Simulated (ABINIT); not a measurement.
DyN:

```
Dy N
1.0
     0.00000    2.45250    2.45250
     2.45250    0.00000    2.45250
     2.45250    2.45250    0.00000
Dy N
1 1
Direct
  0.00000 0.00000 0.00000
  0.50000 0.50000 0.50000
```

* Program: ABINIT 10.8.3 (patched build)
* Task: relaxation of cell and atoms
* Functional: LDA
* Potentials or basis: JTH PAW LDA v2.0
* Cutoff: 707 eV
* k mesh: 7 × 7 × 7
* Occupations: fermi-dirac, width 0.05 eV
* Spin: collinear spin, ferromagnetic start
* Starting moments: [5.0, 0.0] μB

At the start: pressure -9.9 GPa; volume 14.75 Å³/atom.

Task: How do energy, volume and symmetry change on relaxing?

Result: Over 4 steps the energy falls by 32.7 meV/atom and the volume is 13.74 Å³/atom (-6.9 %); space group Fm-3m (No. 225, to 0.05 Å); moment 5.03 μB per cell.

The path:
| step | energy change (eV) | largest force (eV/Å) | pressure (GPa) | volume (Å³) |
| --- | --- | --- | --- | --- |
| 1 | 0.0000 | 0.0000 | -9.91 | 29.50 |
| 2 | -0.0437 | 0.0000 | -5.81 | 28.62 |
| 3 | -0.0655 | 0.0000 | -0.02 | 27.48 |
| 4 | -0.0655 | 0.0000 | 0.01 | 27.47 |

Final structure:
```
Dy N
1.0
     0.00000    2.39487    2.39487
     2.39487    0.00000    2.39487
     2.39487    2.39487    0.00000
Dy N
1 1
Direct
  0.00000 0.00000 0.00000
  0.50000 0.50000 0.50000
```

Caveat: the magnetic or orbital state may not be the lowest; without U or exact exchange the f levels are misplaced, which can shift volumes.

Run time: the LDA cell relaxation behind this (2 atoms in its input) took 11 min (wall time) on one thread of Arm Neoverse V1. Launch command: `abinit run.abi > log 2>&1`. The host was shared, so the time is rough.
